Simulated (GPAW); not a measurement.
# MgAl2Ge2 (P-3m1) in GPAW: further runs

The runs below take MgAl2Ge2 through relaxation of cell and atoms, with PBEsol, PBEsol+D3.

Everything below comes from runs of GPAW 26.7.0. Logs are shortened: lines on timing, memory, paths and dates and some standing lists are left out, and cuts for length are marked. The log counts tension as positive stress, the text compression.

### 1 Starting point

It takes space group P-3m1 (No. 164, trigonal). The conventional cell has a = 4.094 Å, b = 4.094 Å, c = 6.754 Å, α = 90.00°, β = 90.00°, γ = 120.00°. Ge (site symmetry 3m) has 4 Al at 2.51 to 2.63 Å and 3 Mg at 2.88 Å as nearest neighbours. Around Al (site symmetry 3m) lie 4 Ge at 2.51 to 2.63 Å. Around Mg (site symmetry -3m) lie 6 Ge at 2.88 Å.

The cell comes from a database or a generator and needn't be the stable form of this composition.

### 2 Relaxation of cell and atoms, PBEsol

run.py

```python
from ase import Atoms
from ase.filters import FrechetCellFilter
from ase.io import write
from ase.optimize import BFGS
from gpaw import GPAW, PW, setup_paths

setup_paths.insert(0, '.')

atoms = Atoms(['Ge', 'Ge', 'Al', 'Al', 'Mg'],
              cell=[[4.0935563023, 0.0, 0.0],
                    [-2.0467781512, 3.5451237496, 0.0],
                    [0.0, 0.0, 6.7541186]],
              scaled_positions=[[0.3333333333, 0.6666666667, 0.24304922],
                                [0.6666666667, 0.3333333333, 0.75695078],
                                [0.3333333333, 0.6666666667, 0.63241224],
                                [0.6666666667, 0.3333333333, 0.36758776],
                                [0.0, 0.0, 0.0]],
              pbc=True)

calc = GPAW(mode=PW(800),
            xc='PBEsol',
            kpts={'size': (5, 5, 3), 'gamma': True},
            occupations={'name': 'fermi-dirac', 'width': 0.05},
            nbands=24,
            convergence={'density': 1e-05, 'forces': 0.0001},
            maxiter=150,
            txt='gpaw.txt')
atoms.calc = calc
opt = BFGS(FrechetCellFilter(atoms), trajectory='relax.traj', logfile='-')
done = opt.run(fmax=0.02, steps=60)
calc.write('gs.gpw')
write('result.traj', atoms)
print('Converged:', done)
print('Cell:', atoms.cell.cellpar().round(4))
print('Volume:', round(atoms.get_volume(), 4))
print(atoms.get_scaled_positions().round(5))
```

Potentials or basis: PAW data sets generated in the run's folder for this functional, pw.

Run with:

```sh
$ gpaw-setup -f PBEsol Al Ge Mg
$ OMP_NUM_THREADS=1 python run.py
```

gpaw.txt:

```text
__  _  _
 | _ |_)|_||  |
 |__||  | ||/\| - 26.7.0

Input parameters:
  mode=PW(ecut=800.0),
  convergence={'density': 1e-05, 'forces': 0.0001},
  kpts=MonkhorstPack(size=(5, 5, 3), gamma=True),
  maxiter=150,
  nbands=24,
  occupations=Occupations(name='fermi-dirac', width=0.05),
  xc=XC(name='PBEsol')

Diagonalizing LCAO Hamiltonian
Converting LCAO to pw mode

             Ge
         Al

         Ge  Al

       Mg

Atoms  # Å, Bohr magnetons
|   | symbol |         x |        y |        z |    initial magnetic moments |
|---|--------|-----------|----------|----------|-----------------------------|
| 0 |     Ge | -0.000000 | 2.363416 | 1.641583 | ( 0.0000,  0.0000,  0.0000) |
| 1 |     Ge |  2.046778 | 1.181708 | 5.112535 | ( 0.0000,  0.0000,  0.0000) |
| 2 |     Al | -0.000000 | 2.363416 | 4.271387 | ( 0.0000,  0.0000,  0.0000) |
| 3 |     Al |  2.046778 | 1.181708 | 2.482731 | ( 0.0000,  0.0000,  0.0000) |
| 4 |     Mg |  0.000000 | 0.000000 | 0.000000 | ( 0.0000,  0.0000,  0.0000) |

Unit cell  # Å
| periodic |         x |        y |        z |  lengths |     angles |
|----------|-----------|----------|----------|----------|------------|
|      yes |  4.093556 | 0.000000 | 0.000000 | 4.093556 |  90.000000 |
|      yes | -2.046778 | 3.545124 | 0.000000 | 4.093556 |  90.000000 |
|      yes |  0.000000 | 0.000000 | 6.754119 | 6.754119 | 120.000000 |

Number of symmetries: 12
Symmetry operations  # r_c * U_cc + t_c -> r_c
|    | kind |            matrix            |
|----|------|------------------------------|
|  0 |  σ   |  1, 1, 0,  0,-1, 0,  0, 0, 1 |
|  1 |  S6  |  1, 1, 0, -1, 0, 0,  0, 0,-1 |
|  2 |  E   |  1, 0, 0,  0, 1, 0,  0, 0, 1 |
|  3 |  C2  |  1, 0, 0, -1,-1, 0,  0, 0,-1 |
|  4 |  C2  |  0, 1, 0,  1, 0, 0,  0, 0,-1 |
|  5 |  C3  |  0, 1, 0, -1,-1, 0,  0, 0, 1 |
|  6 |  S6  |  0,-1, 0,  1, 1, 0,  0, 0,-1 |
|  7 |  σ   |  0,-1, 0, -1, 0, 0,  0, 0, 1 |
|  8 |  σ   | -1, 0, 0,  1, 1, 0,  0, 0, 1 |
|  9 |  i   | -1, 0, 0,  0,-1, 0,  0, 0,-1 |
| 10 |  C3  | -1,-1, 0,  1, 0, 0,  0, 0, 1 |
| 11 |  C2  | -1,-1, 0,  0, 1, 0,  0, 0,-1 |
[... 237 lines left out ...]
         Ge  Al

       Mg

Atoms  # Å, Bohr magnetons
|   | symbol |         x |         y |        z |    initial magnetic moments |
|---|--------|-----------|-----------|----------|-----------------------------|
| 0 |     Ge | -0.000000 |  2.364252 | 1.638272 | ( 0.0000,  0.0000,  0.0000) |
| 1 |     Ge |  2.047503 |  1.182126 | 5.117293 | ( 0.0000,  0.0000,  0.0000) |
| 2 |     Al | -0.000000 |  2.364252 | 4.271860 | ( 0.0000,  0.0000,  0.0000) |
| 3 |     Al |  2.047503 |  1.182126 | 2.483705 | ( 0.0000,  0.0000,  0.0000) |
| 4 |     Mg | -0.000000 | -0.000000 | 0.000000 | ( 0.0000,  0.0000,  0.0000) |

Unit cell  # Å
| periodic |         x |         y |         z |  lengths |     angles |
|----------|-----------|-----------|-----------|----------|------------|
|      yes |  4.095005 |  0.000000 | -0.000000 | 4.095005 |  90.000000 |
|      yes | -2.047503 |  3.546379 | -0.000000 | 4.095005 |  90.000000 |
|      yes | -0.000000 | -0.000000 |  6.755565 | 6.755565 | 120.000000 |

Number of symmetries: 12
Symmetry operations  # r_c * U_cc + t_c -> r_c
|    | kind |            matrix            |
|----|------|------------------------------|
|  0 |  σ   |  1, 1, 0,  0,-1, 0,  0, 0, 1 |
|  1 |  S6  |  1, 1, 0, -1, 0, 0,  0, 0,-1 |
|  2 |  E   |  1, 0, 0,  0, 1, 0,  0, 0, 1 |
|  3 |  C2  |  1, 0, 0, -1,-1, 0,  0, 0,-1 |
|  4 |  C2  |  0, 1, 0,  1, 0, 0,  0, 0,-1 |
|  5 |  C3  |  0, 1, 0, -1,-1, 0,  0, 0, 1 |
|  6 |  S6  |  0,-1, 0,  1, 1, 0,  0, 0,-1 |
|  7 |  σ   |  0,-1, 0, -1, 0, 0,  0, 0, 1 |
|  8 |  σ   | -1, 0, 0,  1, 1, 0,  0, 0, 1 |
|  9 |  i   | -1, 0, 0,  0,-1, 0,  0, 0,-1 |
| 10 |  C3  | -1,-1, 0,  1, 0, 0,  0, 0, 1 |
| 11 |  C2  | -1,-1, 0,  0, 1, 0,  0, 0,-1 |
[... 235 lines left out ...]
         Ge  Al

       Mg

Atoms  # Å, Bohr magnetons
|   | symbol |         x |         y |         z |    initial magnetic moments |
|---|--------|-----------|-----------|-----------|-----------------------------|
| 0 |     Ge | -0.000000 |  2.371371 |  1.610098 | ( 0.0000,  0.0000,  0.0000) |
| 1 |     Ge |  2.053668 |  1.185686 |  5.157022 | ( 0.0000,  0.0000,  0.0000) |
| 2 |     Al | -0.000000 |  2.371371 |  4.274553 | ( 0.0000,  0.0000,  0.0000) |
| 3 |     Al |  2.053668 |  1.185686 |  2.492567 | ( 0.0000,  0.0000,  0.0000) |
| 4 |     Mg |  0.000000 | -0.000000 | -0.000000 | ( 0.0000,  0.0000,  0.0000) |

Unit cell  # Å
| periodic |         x |        y |         z |  lengths |     angles |
|----------|-----------|----------|-----------|----------|------------|
|      yes |  4.107335 | 0.000000 | -0.000000 | 4.107335 |  90.000000 |
|      yes | -2.053668 | 3.557057 |  0.000000 | 4.107335 |  90.000000 |
|      yes | -0.000000 | 0.000000 |  6.767120 | 6.767120 | 120.000000 |
[... 253 lines left out ...]
         Ge  Al

       Mg

Atoms  # Å, Bohr magnetons
|   | symbol |         x |         y |         z |    initial magnetic moments |
|---|--------|-----------|-----------|-----------|-----------------------------|
| 0 |     Ge | -0.000000 |  2.371702 |  1.608867 | ( 0.0000,  0.0000,  0.0000) |
| 1 |     Ge |  2.053954 |  1.185851 |  5.157979 | ( 0.0000,  0.0000,  0.0000) |
| 2 |     Al | -0.000000 |  2.371702 |  4.273425 | ( 0.0000,  0.0000,  0.0000) |
| 3 |     Al |  2.053954 |  1.185851 |  2.493422 | ( 0.0000,  0.0000,  0.0000) |
| 4 |     Mg |  0.000000 | -0.000000 | -0.000000 | ( 0.0000,  0.0000,  0.0000) |

Unit cell  # Å
| periodic |         x |        y |         z |  lengths |     angles |
|----------|-----------|----------|-----------|----------|------------|
|      yes |  4.107908 | 0.000000 | -0.000000 | 4.107908 |  90.000000 |
|      yes | -2.053954 | 3.557552 |  0.000000 | 4.107908 |  90.000000 |
|      yes | -0.000000 | 0.000000 |  6.766847 | 6.766847 | 120.000000 |
[... 251 lines left out ...]
         Ge  Al

       Mg

Atoms  # Å, Bohr magnetons
|   | symbol |         x |        y |         z |    initial magnetic moments |
|---|--------|-----------|----------|-----------|-----------------------------|
| 0 |     Ge | -0.000000 | 2.372787 |  1.604923 | ( 0.0000,  0.0000,  0.0000) |
| 1 |     Ge |  2.054894 | 1.186393 |  5.158538 | ( 0.0000,  0.0000,  0.0000) |
| 2 |     Al | -0.000000 | 2.372787 |  4.265922 | ( 0.0000,  0.0000,  0.0000) |
| 3 |     Al |  2.054894 | 1.186393 |  2.497538 | ( 0.0000,  0.0000,  0.0000) |
| 4 |     Mg | -0.000000 | 0.000000 | -0.000000 | ( 0.0000,  0.0000,  0.0000) |

Unit cell  # Å
| periodic |         x |        y |         z |  lengths |     angles |
|----------|-----------|----------|-----------|----------|------------|
|      yes |  4.109787 | 0.000000 | -0.000000 | 4.109787 |  90.000000 |
|      yes | -2.054894 | 3.559180 |  0.000000 | 4.109787 |  90.000000 |
|      yes | -0.000000 | 0.000000 |  6.763461 | 6.763461 | 120.000000 |
[... 174 lines left out ...]
SCF iterations
|iter     | |      energy | eigst |  dens |force |
|---------|-|-------------|-------|-------|------|
|iter:   1| |  -20.186677 | -3.31 |       |      |
|iter:   2| |  -20.186527 | -5.58 | -2.54 |      |
|iter:   3| |  -20.185892c| -5.01 | -2.58 |      |
|iter:   4| |  -20.185810c| -5.59 | -3.18 |      |
|iter:   5| |  -20.185811c| -7.13 | -3.61 |      |
|iter:   6| |  -20.185811c| -8.48c| -4.04 |      |
|iter:   7| |  -20.185811c| -8.87c| -5.05c|      |
|iter:   8| |  -20.185811c| -9.78c| -5.68c|-3.85 |
|iter:   9| |  -20.185811c|-10.14c| -6.37c|-5.34c|

Converged in 9 steps
Energy contributions relative to reference atoms: (reference = -132729.460662)

Energy contributions:
  Kinetic:          34.630835
  Coulomb:         -26.664593
  Zero:             -0.061227
  External:          0.000000
  Xc:              -28.081280
  Entropy:          -0.019092
  Spinorbit:         0.000000
  ----------------------------
  Free energy:     -20.195357
  Extrapolated:    -20.185811
[... 22 lines left out ...]
|         15 |         8.532 |     0.000 |
|         16 |         8.966 |     0.000 |
|        ... |               |           |
|         23 |        12.155 |     0.000 |

No gap
No difference between direct/indirect transitions

Stress tensor  # eV/Ang^3
|        x |         y |         z |
|----------|-----------|-----------|
| 0.000490 |  0.000000 |  0.000000 |
| 0.000000 |  0.000490 | -0.000000 |
| 0.000000 | -0.000000 |  0.001556 |

Forces  # eV/Ang
|        x |        y |        z |
|----------|----------|----------|
| -0.00000 |  0.00000 |  0.01597 |  # Ge   0
|  0.00000 | -0.00000 | -0.01597 |  # Ge   1
| -0.00000 | -0.00000 | -0.02361 |  # Al   2
|  0.00000 |  0.00000 |  0.02361 |  # Al   3
|  0.00000 |  0.00000 |  0.00000 |  # Mg   4
[... 6 lines left out ...]
         Ge  Al

       Mg

Atoms  # Å, Bohr magnetons
|   | symbol |         x |        y |        z |    initial magnetic moments |
|---|--------|-----------|----------|----------|-----------------------------|
| 0 |     Ge | -0.000000 | 2.372954 | 1.604247 | ( 0.0000,  0.0000,  0.0000) |
| 1 |     Ge |  2.055038 | 1.186477 | 5.156044 | ( 0.0000,  0.0000,  0.0000) |
| 2 |     Al | -0.000000 | 2.372954 | 4.260772 | ( 0.0000,  0.0000,  0.0000) |
| 3 |     Al |  2.055038 | 1.186477 | 2.499519 | ( 0.0000,  0.0000,  0.0000) |
| 4 |     Mg | -0.000000 | 0.000000 | 0.000000 | ( 0.0000,  0.0000,  0.0000) |

Unit cell  # Å
| periodic |         x |        y |         z |  lengths |     angles |
|----------|-----------|----------|-----------|----------|------------|
|      yes |  4.110076 | 0.000000 | -0.000000 | 4.110076 |  90.000000 |
|      yes | -2.055038 | 3.559430 |  0.000000 | 4.110076 |  90.000000 |
|      yes | -0.000000 | 0.000000 |  6.760291 | 6.760291 | 120.000000 |
[... 237 lines left out ...]
Forces  # eV/Ang
|        x |        y |        z |
|----------|----------|----------|
|  0.00000 | -0.00000 |  0.00797 |  # Ge   0
| -0.00000 |  0.00000 | -0.00797 |  # Ge   1
|  0.00000 |  0.00000 | -0.00511 |  # Al   2
| -0.00000 | -0.00000 |  0.00511 |  # Al   3
|  0.00000 |  0.00000 |  0.00000 |  # Mg   4

# Writing to gs.gpw (mode='')
```

Wall time 2.2 min (1 thread of Arm Neoverse V2, shared host); peak memory 0.27 GiB.

What came out:

```yaml
Free_energy: -20.1955 eV
Relaxed_volume: 19.78 Å³/atom
Relaxed_cell: a = 4.110 Å, b = 4.110 Å, c = 6.760 Å, α = 90.00°, β = 90.00°, γ = 120.00°
Space_group_after_relaxing_to_0.05_Å: P-3m1 (No. 164)
Energy_gained_by_relaxing: 2.5 meV/atom
Ionic_steps: 6
Pressure_after_relaxing: -0.1 GPa
Largest_force_after_relaxing: 0.008 eV/Å
Band_gap_on_the_k_mesh: none (metal or under the smearing width)
```

Forces in eV/Å, atoms in the order of the input:
```
Ge   0.000  0.000  0.008
Ge   0.000  0.000 -0.008
Al   0.000  0.000 -0.005
Al   0.000  0.000  0.005
Mg   0.000  0.000  0.000
```

Step by step:
| step | energy change (eV) | largest force (eV/Å) | pressure (GPa) | volume (Å³) |
| --- | --- | --- | --- | --- |
| 1 | 0.0000 | 0.2563 | 0.88 | 98.02 |
| 2 | -0.0023 | 0.2286 | 0.78 | 98.11 |
| 3 | -0.0118 | 0.0533 | -0.04 | 98.87 |
| 4 | -0.0119 | 0.0496 | -0.07 | 98.89 |
| 5 | -0.0123 | 0.0236 | -0.14 | 98.93 |
| 6 | -0.0124 | 0.0080 | -0.12 | 98.90 |

Final structure:
```yaml
crystal:
  lattice:
    - [4.11008, 0.00000, 0.00000]
    - [-2.05504, 3.55943, 0.00000]
    - [0.00000, 0.00000, 6.76029]
  atoms:
    - { symbol: Ge, position: [0.33333, 0.66667, 0.23730] }
    - { symbol: Ge, position: [0.66667, 0.33333, 0.76270] }
    - { symbol: Al, position: [0.33333, 0.66667, 0.63026] }
    - { symbol: Al, position: [0.66667, 0.33333, 0.36974] }
    - { symbol: Mg, position: [0.00000, 0.00000, 0.00000] }
```

Caveat: the real-space grid changes only in steps as the cell moves.

### 3 Relaxation of cell and atoms, PBEsol+D3

run.py, as its differences from that of step 2:

```diff
@@ -1,2 +1,3 @@
 from ase import Atoms
+from ase.calculators.mixing import SumCalculator
 from ase.filters import FrechetCellFilter
@@ -4,2 +5,3 @@
 from ase.optimize import BFGS
+from dftd3.ase import DFTD3
 from gpaw import GPAW, PW, setup_paths
@@ -27,3 +29,3 @@
             txt='gpaw.txt')
-atoms.calc = calc
+atoms.calc = SumCalculator([calc, DFTD3(method='pbesol', damping='d3zero')])
 opt = BFGS(FrechetCellFilter(atoms), trajectory='relax.traj', logfile='-')
```

Potentials or basis: PAW data sets generated in the run's folder for this functional, pw.

Run with:

```sh
$ gpaw-setup -f PBEsol Al Ge Mg
$ OMP_NUM_THREADS=1 python run.py
```

Run time: 1.7 min. Hardware: 1 thread of Arm Neoverse V2, shared host; peak memory 0.27 GiB.

Results (log left out):

```yaml
Free_energy: -21.0677 eV
Relaxed_volume: 19.43 Å³/atom
Relaxed_cell: a = 4.084 Å, b = 4.084 Å, c = 6.726 Å, α = 90.00°, β = 90.00°, γ = 120.00°
Space_group_after_relaxing_to_0.05_Å: P-3m1 (No. 164)
Energy_gained_by_relaxing: 2.4 meV/atom
Ionic_steps: 5
Pressure_after_relaxing: -0.1 GPa
Largest_force_after_relaxing: 0.012 eV/Å
Band_gap_on_the_k_mesh: none (metal or under the smearing width)
Dispersion_energy_per_atom: -0.176 eV
```

Forces in eV/Å, atoms in the order of the input:
```
Ge   0.000  0.000 -0.004
Ge   0.000  0.000  0.004
Al   0.000  0.000  0.012
Al   0.000  0.000 -0.012
Mg   0.000  0.000  0.000
```

The path:
```tsv
step	energy change (eV)	largest force (eV/Å)	pressure (GPa)	volume (Å³)
1	0.0000	0.2083	-0.25	98.02
2	-0.0015	0.1903	-0.26	97.99
3	-0.0111	0.0519	-0.38	97.62
4	-0.0113	0.0459	-0.35	97.57
5	-0.0121	0.0122	-0.07	97.17
```

Final structure:
```xyz
5
Lattice="4.0842 0.0000 0.0000 -2.0421 3.5370 0.0000 0.0000 0.0000 6.7264" Properties=species:S:1:pos:R:3 pbc="T T T"
Ge    0.0000    2.3580    1.5952
Ge    2.0421    1.1790    5.1312
Al    0.0000    2.3580    4.2237
Al    2.0421    1.1790    2.5027
Mg    0.0000    0.0000    0.0000
```

Levels at points of the mesh, in eV from the Fermi level:
| k point | band 8 | band 9 | band 10 | band 11 | band 12 | band 13 | band 14 | band 15 | band 16 | band 17 |
| --- | --- | --- | --- | --- | --- | --- | --- | --- | --- | --- |
| (0.00, 0.00, 0.00) | -1.14 | -1.14 | 0.21 | 0.35 | 0.35 | 0.82 | 2.20 | 2.67 | 2.67 | 3.08 |

Caveat: the real-space grid changes only in steps as the cell moves; pairwise dispersion overbinds metals, which lowers pressure and volume.
